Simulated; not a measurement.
**TiFe**

Method: PBE, scalar-relativistic; collinear spin; PAW, 420 eV, Γ-centred 12×12×12 mesh, 0.05 eV Gaussian smearing; PAW files: the program's generated set soft_2.

```
CELL_PARAMETERS angstrom
2.95433 0.00000 0.00000
0.00000 2.95433 0.00000
0.00000 0.00000 2.95433
ATOMIC_POSITIONS crystal
Ti 0.50000 0.50000 0.50000
Fe 0.00000 0.00000 0.00000
```

The chain of runs began from a cell as deposited in COD, expanded in volume.

Magnetic state: non-magnetic, site spin moments none.

Path: Γ–X–M–Γ–R–X | R–M, with Γ = (0.000, 0.000, 0.000), X = (0.000, 0.500, 0.000), M = (0.500, 0.500, 0.000), R = (0.500, 0.500, 0.500) in reciprocal vectors of the calculation's cell.

**Question.** Is it a metal or an insulator, and if it has a gap, where are the band edges on this path?

**Answer.** A metal: bands cross the Fermi level.

Bands as a text map, energy in eV from the Fermi level (dashes), each leg drawn with the same width, + spin up, o spin down, # both:
```
  4.86 |     #                    #     #        #   
  4.57 |                #                            
  4.29 |      #####                      ###         
  4.00 |           ##                             #  
  3.71 |             # #                #            
  3.43 |              #            ###      #########
  3.14 |###         ###########  #    ##      #     #
  2.86 |   ##     ###       #     #   # ##     #     
  2.57 |  #  ##### #    #     ##         ###         
  2.29 |   #               #    ##              #    
  2.00 |          #      #      #      #         ##  
  1.71 |    #    #######  #    #          #        ##
  1.43 |######   #  ##  ######  #                    
  1.14 | ##   # #  #  ## #### ## #      #           #
  0.86 |   #   #       ###             #####       # 
  0.57 |        ###  ##           #   # ##      #####
  0.29 |    #      ##              #####    ####     
  0.00 |-----#---#--#-##----------------------#######
 -0.29 |      ###    # #                  ##         
 -0.57 |    #####  #      ##   #           #    #    
 -0.86 |####     #  #   #   ###           #          
 -1.14 |  #########     ##### ##       #####   #     
 -1.43 |         ###      #     #     # # #   #      
 -1.71 |          ##    ##      # ## ### #   #       
 -2.00 |       ###  ######       #  ##### ####     ##
 -2.29 |      #                  ### # ###    #####  
 -2.57 |     #                  # #   ##       #     
 -2.86 |    #             #             #      ##    
        Γ      X      M      Γ      R      XR       M
```

Cost: a run of the calculation behind this (2 atoms in its input, 3 SCF iterations) took 7.5 s on 4 threads of Arm Neoverse V2, with a peak memory of 0.41 GiB. The command was `dft run input.yaml --threads 4 --pin off --max-ram 7168MiB --backend cpu --events-out ev --progress --plain --runs-dir out`. The host was shared, so the time is rough. The program was a development build.
